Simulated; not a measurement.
CaGaSi:

```
CELL_PARAMETERS angstrom
4.10792 0.00000 0.00000
-2.05396 3.55756 0.00000
0.00000 0.00000 4.40848
ATOMIC_POSITIONS crystal
Ga 0.00000 0.00000 0.50000
Ca 0.66667 0.33333 0.00000
Si 0.33333 0.66667 0.50000
```

The cell comes from a database or a generator and needn't be the stable form of this composition.

| Quantity | Value |
| --- | --- |
| Program | unnamed code |
| Task | single point |
| Functional | PBE |
| Potentials or basis | built-in PAW |
| Cutoff | 420 eV (not typed: the program's choice for these potentials) |
| k mesh | 8 × 8 × 6 |
| Occupations | fermi-dirac, width 0.05 eV |
| Spin | no spin polarisation |

On this cell: pressure 1.1 GPa; largest force under 0.003 eV/Å; band gap on the k mesh none (metal or under the smearing width).

The same run follows on a disturbed copy (atoms moved at random, drawn with an rms of 0.05 Å):

```
CELL_PARAMETERS angstrom
4.10792 0.00000 0.00000
-2.05396 3.55756 0.00000
0.00000 0.00000 4.40848
ATOMIC_POSITIONS crystal
Ga 0.00077 0.01211 0.50304
Ca 0.66096 0.34108 0.00062
Si 0.34234 0.67597 0.51099
```

Q: What changes?

A: The energy (extrapolated to zero smearing) moves by +4.2 meV/atom; pressure 1.2 GPa; largest force 0.483 eV/Å; band gap on the k mesh none (metal or under the smearing width).

Forces in eV/Å, atoms in the order of the input:
```
Ga   0.368 -0.107 -0.062
Ca   0.106  0.028  0.116
Si  -0.474  0.079 -0.054
```

Stress tensor (GPa, compression positive):
```
 1.71  0.89  0.01
 0.89  2.02  0.01
 0.01  0.01 -0.17
```

Timing: of two timed runs behind this (PBE single point; inputs of 3 atoms), the shorter took 2.7 s of wall time and the longer 16 s, on 2 threads of Arm Neoverse V1. Launch command: `dft run input.yaml --threads 2 --pin off --max-ram 5120MiB --backend cpu --events-out ev --progress --plain --runs-dir out`. The hosts were shared, and the program was a development build.
